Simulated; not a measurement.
**Which way does ZnS + GaSe ⇌ ZnSe + GaS run?**

Plane-wave DFT with scalar-relativistic PAW potentials, cutoff 420 eV, Γ-centred meshes chosen by cell and gap, Gaussian smearing with energies taken to zero width. Every cell was relaxed (cell and atoms) in a run of its own, within the symmetry of its start. Functional: PBE+D3(BJ).

Total energies hold large constants for each element; a whole number of eV per atom of each element is taken off below, which cancels in a balanced reaction.

| compound | lowest structure computed | structures tried | V (Å³/atom) | gap on mesh (eV) | E (eV per formula unit, common shift removed) |
| --- | --- | --- | --- | --- | --- |
| ZnS | F-43m | 5 | 19.41 | 2.18 | -2.3489 |
| GaSe | R3m | 4 | 24.45 | 0.81 | -1.8391 |
| ZnSe | F-43m | 2 | 22.60 | 1.32 | -2.1713 |
| GaS | P6_3/mmc | 3 | 21.52 | 1.54 | -1.9112 |

Work out the reaction energy at 0 K.

ΔE = E(ZnSe) + E(GaS) − E(ZnS) − E(GaSe) = 0.105 eV, or 10 kJ per mole of reaction (26 meV/atom). The left side is lower: Zn takes S and Ga takes Se. All four are computed as solids; where they are solids at ordinary conditions entropy changes little. A lower structure that wasn't tried would shift the value, and mixed crystals may lie lower than either side.

Timing: 4 timed runs behind this (PBE+D3(BJ) cell relaxation; inputs of 2 to 8 atoms) took 3.5 s to 2 min of wall time each, on 1 to 4 threads of various Arm Neoverse and Intel Xeon processors. Launch command of the longest: `dft run input.yaml --threads 1 --pin off --max-ram 2560MiB --backend cpu --events-out ev --progress --plain --runs-dir out`. The hosts were shared, and the program was a development build.
